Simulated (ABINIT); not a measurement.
# GaP (P1) in ABINIT: convergence with nband

Aim: find how far nband must go before the results for GaP settle, at PBEsol. This setting moves, with any that are tied to it; all else stays.

All numbers are computed with ABINIT 10.8.3 (patched build); they aren't measurements. Logs are shortened: lines on timing, memory, paths and dates and some standing lists are left out, and cuts for length are marked. The log counts tension as positive stress, the text compression.

## (1) The cell of the first run

The typed cell holds 2 atoms: a = 3.854 Å, b = 3.854 Å, c = 3.854 Å, α = 60.00°, β = 60.00°, γ = 60.00°.

The cell isn't the ideal one: atoms moved at random, drawn with an rms of 0.05 Å.

## (2) With nband 10

Input file run.abi:

```
# Pseudopotentials
pp_dirpath "./"
pseudos "Ga.GGA_PBE-JTH.xml, P.GGA_PBE-JTH.xml"

# Structure
acell 3*1.0 Angstrom
rprim
     0.0000000000     2.7252500000     2.7252500000
     2.7252500000     0.0000000000     2.7252500000
     2.7252500000     2.7252500000     0.0000000000
ntypat 2
znucl 31 15
natom 2
typat 1 2
xred
    -0.0013860000    -0.0157230000     0.0174070000
     0.7476240000     0.7471280000     0.7528140000
chkprim 0
chksymtnons 0
tolsym 1.0e-6

# Plane-wave basis
ecut 20.0
pawecutdg 40.0
pawxcdev 0

# k points
kptopt 1
ngkpt 8 8 8
nshiftk 1
shiftk 0.0 0.0 0.0

# Exchange and correlation
ixc -116133

# Bands and occupations
nband 10
occopt 7
tsmear 0.1 eV

# SCF cycle
nstep 100
tolvrs 1.0e-9

# Output
iomode 3
prtwf 0
prtden 0
prteig 0
prtebands 0
```

Potentials or basis: JTH PAW PBE v2.0.

The run is started by

```
$ abinit run.abi > log 2>&1
```

run.abo:

```text
.Version 10.8.3 of ABINIT
 Symmetries : space group P1 (#  1); Bravais aP (primitive triclinic)
================================================================================
 Values of the parameters that define the memory need of the present run
     intxc =       0    ionmov =       0      iscf =      17    lmnmax =      18
     lnmax =       6     mgfft =      30  mpssoang =       3    mqgrid =    3001
     natom =       2  nloc_mem =       2    nspden =       1   nspinor =       1
    nsppol =       1      nsym =       1    n1xccc =       1    ntypat =       2
    occopt =       7   xclevel =       2
       mpw =        1185          nfft =       27000          nkpt =         260
 PAW method is used; the additional fine FFT grid is defined by:
   mgfftf=        45    nfftf =     91125
================================================================================
================================================================================

--------------------------------------------------------------------------------
------------- Echo of variables that govern the present computation ------------
--------------------------------------------------------------------------------
 -outvars: echo values of preprocessed input variables --------
            acell      1.8897261259E+00  1.8897261259E+00  1.8897261259E+00 Bohr
              amu      6.97230000E+01  3.09737620E+01
          chkprim           0
      chksymtnons           0
             ecut      2.00000000E+01 Hartree
                       outvar_i_n : Printing only first  50 k-points.
              ixc     -116133
                       outvar_i_n : Printing only first  50 k-points.
         kptrlatt        8    0    0      0    8    0      0    0    8
          kptrlen      5.82653287E+01
            natom           2
            nband          10
            ngfft          30      30      30
          ngfftdg          45      45      45
             nkpt         260
            nstep         100
             nsym           1
           ntypat           2
                       prtocc : prtvol=0, do not print more k-points.
[... 184 lines left out ...]
local_psp           : -7.21162072948200E+01
PAW spherical_terms :  1.72981443715289E+00
internal            : -8.57462956531816E+01
'-kT*entropy'       : -6.74307789202273E-18
total_energy        : -8.57462956531816E+01
total_energy_eV     : -2.33327557018081E+03
...

--- !EnergyTermsDC
iteration_state     : {dtset: 1, }
comment             : '"Double-counting" decomposition of free energy'
band_energy         : -3.49793552949875E+00
Ewald energy        : -4.82336237623204E+01
psp_core            :  1.58548868667935E+00
xc_dc               : -2.70941459950232E+01
PAW spherical_terms : -8.50607775442929E+00
internal            : -8.57462943545923E+01
'-kT*entropy'       : -6.74307789202273E-18
total_energy_dc     : -8.57462943545923E+01
total_energy_dc_eV  : -2.33327553484439E+03
...

--- !EnergyTermsWithPAWCore
iteration_state     : {dtset: 1, }
comment             : 'Components of total free energy, including PAW core contributions'
Total energy        : -2.28413551359678E+03
Total energy DC     : -2.28413551229819E+03
Total energy (eV)   : -6.21544936986441E+04
Total energy DC (eV): -6.21544936633077E+04
...

 Cartesian components of stress tensor (hartree/bohr^3)
  sigma(1 1)=  9.76528799E-06  sigma(3 2)=  9.01247103E-06
  sigma(2 2)=  1.24418798E-05  sigma(3 1)=  4.36392903E-05
  sigma(3 3)=  1.13167094E-05  sigma(2 1)= -3.35081235E-05

-Cartesian components of stress tensor (GPa)         [Pressure= -3.2877E-01 GPa]
- sigma(1 1)=  2.87304692E-01  sigma(3 2)=  2.65156052E-01
- sigma(2 2)=  3.66052740E-01  sigma(3 1)=  1.28391225E+00
- sigma(3 3)=  3.32949087E-01  sigma(2 1)= -9.85843031E-01

== END DATASET(S) ==============================================================
================================================================================

 -outvars: echo values of variables after computation  --------
            acell      1.8897261259E+00  1.8897261259E+00  1.8897261259E+00 Bohr
           etotal     -8.5746294355E+01
            fcart     -1.7312743537E-03 -8.3053543548E-03  6.3837699701E-03
                       1.7312743537E-03  8.3053543548E-03 -6.3837699701E-03
            rprim      0.0000000000E+00  2.7252500000E+00  2.7252500000E+00
                       2.7252500000E+00  0.0000000000E+00  2.7252500000E+00
                       2.7252500000E+00  2.7252500000E+00  0.0000000000E+00
           strten      9.7652879942E-06  1.2441879756E-05  1.1316709441E-05
                       9.0124710290E-06  4.3639290253E-05 -3.3508123544E-05
           xangst      4.5893210000E-03  4.3661230250E-02 -4.6626302250E-02
                       4.0877169355E+00  4.0890686595E+00  4.0735728880E+00
             xred     -1.3860000000E-03 -1.5723000000E-02  1.7407000000E-02
                       7.4762400000E-01  7.4712800000E-01  7.5281400000E-01
 Calculation completed.
```

It took 94 s on 1 thread of Arm Neoverse V1, shared host; peak memory 0.22 GiB.

What came out:

| Item | Value |
| --- | --- |
| Free energy | -2333.2755 eV |
| Pressure | -0.3 GPa |
| Largest force | 0.546 eV/Å |
| Band gap on the k mesh | 1.32 eV, indirect (least direct gap 1.59 eV) |
| Valence electrons inside the program's atomic spheres | Ga 11.09; P 1.57 |

## (3) With nband 11

Edit run.abi of step 2 so:

```diff
@@ -36,3 +36,3 @@
 # Bands and occupations
-nband 10
+nband 11
 occopt 7
```

Potentials or basis: JTH PAW PBE v2.0.

The run is started by

```
$ abinit run.abi > log 2>&1
```

Run time: 1.7 min. Hardware: 1 thread of Arm Neoverse V1, shared host; peak memory 0.23 GiB.

It converged, with:

```yaml
Free_energy: -2333.2755 eV
Pressure: -0.3 GPa
Largest_force: 0.546 eV/Å
Band_gap_on_the_k_mesh: 1.32 eV, indirect (least direct gap 1.59 eV)
Valence_electrons_inside_the_program's_atomic_spheres: Ga 11.09; P 1.57
```

## (4) With nband 12

Edit run.abi of step 3 so:

```diff
@@ -36,3 +36,3 @@
 # Bands and occupations
-nband 11
+nband 12
 occopt 7
```

The run is started by

```
$ abinit run.abi > log 2>&1
```

It took 1.8 min on 1 thread of Arm Neoverse V1, shared host; peak memory 0.23 GiB.

It converged, with:

| Quantity | Value |
| --- | --- |
| Free energy | -2333.2755 eV |
| Pressure | -0.3 GPa |
| Largest force | 0.546 eV/Å |
| Band gap on the k mesh | 1.32 eV, indirect (least direct gap 1.59 eV) |
| Valence electrons inside the program's atomic spheres | Ga 11.09; P 1.57 |

## (5) With nband 13

Edit run.abi of step 4 so:

```diff
@@ -36,3 +36,3 @@
 # Bands and occupations
-nband 12
+nband 13
 occopt 7
```

The run is started by

```
$ abinit run.abi > log 2>&1
```

Wall time 2 min (1 thread of Arm Neoverse V1, shared host); peak memory 0.24 GiB.

The run converged. Its results:

- Free energy: -2333.2755 eV
- Pressure: -0.3 GPa
- Largest force: 0.546 eV/Å
- Band gap on the k mesh: 1.32 eV, indirect (least direct gap 1.59 eV)
- Valence electrons inside the program's atomic spheres: Ga 11.09; P 1.57

## (6) With nband 14

Edit run.abi of step 5 so:

```diff
@@ -36,3 +36,3 @@
 # Bands and occupations
-nband 13
+nband 14
 occopt 7
```

Potentials or basis: JTH PAW PBE v2.0.

The run is started by

```
$ abinit run.abi > log 2>&1
```

Wall time 2.2 min (1 thread of Arm Neoverse V1, shared host); peak memory 0.24 GiB.

The run converged. Its results:

```
Free energy                                           : -2333.2755 eV
Pressure                                              : -0.3 GPa
Largest force                                         : 0.546 eV/Å
Band gap on the k mesh                                : 1.32 eV, indirect (least direct gap 1.59 eV)
Valence electrons inside the program's atomic spheres : Ga 11.09; P 1.57
```

## (7) With nband 17

Edit run.abi of step 6 so:

```diff
@@ -36,3 +36,3 @@
 # Bands and occupations
-nband 14
+nband 17
 occopt 7
```

The run is started by

```
$ abinit run.abi > log 2>&1
```

It took 2.6 min on 1 thread of Arm Neoverse V1, shared host; peak memory 0.25 GiB.

Results (log left out):

```
Free energy                                           : -2333.2755 eV
Pressure                                              : -0.3 GPa
Largest force                                         : 0.546 eV/Å
Band gap on the k mesh                                : 1.32 eV, indirect (least direct gap 1.59 eV)
Valence electrons inside the program's atomic spheres : Ga 11.09; P 1.57
```

## (8) With nband 23

Edit run.abi of step 7 so:

```diff
@@ -36,3 +36,3 @@
 # Bands and occupations
-nband 17
+nband 23
 occopt 7
```

The run is started by

```
$ abinit run.abi > log 2>&1
```

Wall time 3.6 min (1 thread of Arm Neoverse V1, shared host); peak memory 0.28 GiB.

It converged, with:

```
Free energy                                           : -2333.2755 eV
Pressure                                              : -0.3 GPa
Largest force                                         : 0.546 eV/Å
Band gap on the k mesh                                : 1.32 eV, indirect (least direct gap 1.59 eV)
Valence electrons inside the program's atomic spheres : Ga 11.09; P 1.57
```

## (9) Result

| nband | energy less the tightest run, at zero smearing (meV/atom) | SCF cycles | CPU time (s) | peak memory (GiB) |
| --- | --- | --- | --- | --- |
| 10 | 0.00 | 11 | 94 | 0.22 |
| 11 | 0.00 | 11 | 100 | 0.23 |
| 12 | 0.00 | 11 | 110 | 0.23 |
| 13 | 0.00 | 11 | 120 | 0.24 |
| 14 | 0.00 | 11 | 130 | 0.24 |
| 17 | 0.00 | 11 | 160 | 0.25 |
| 23 | 0.00 | 11 | 220 | 0.28 |

Against the tightest run, the energy stays within 1 meV/atom from 10 on. The tightest run that finished is the yardstick and may itself not be fully converged.

Caveats: the PAW data sets were made with another functional, which shifts forces and pressure a little.
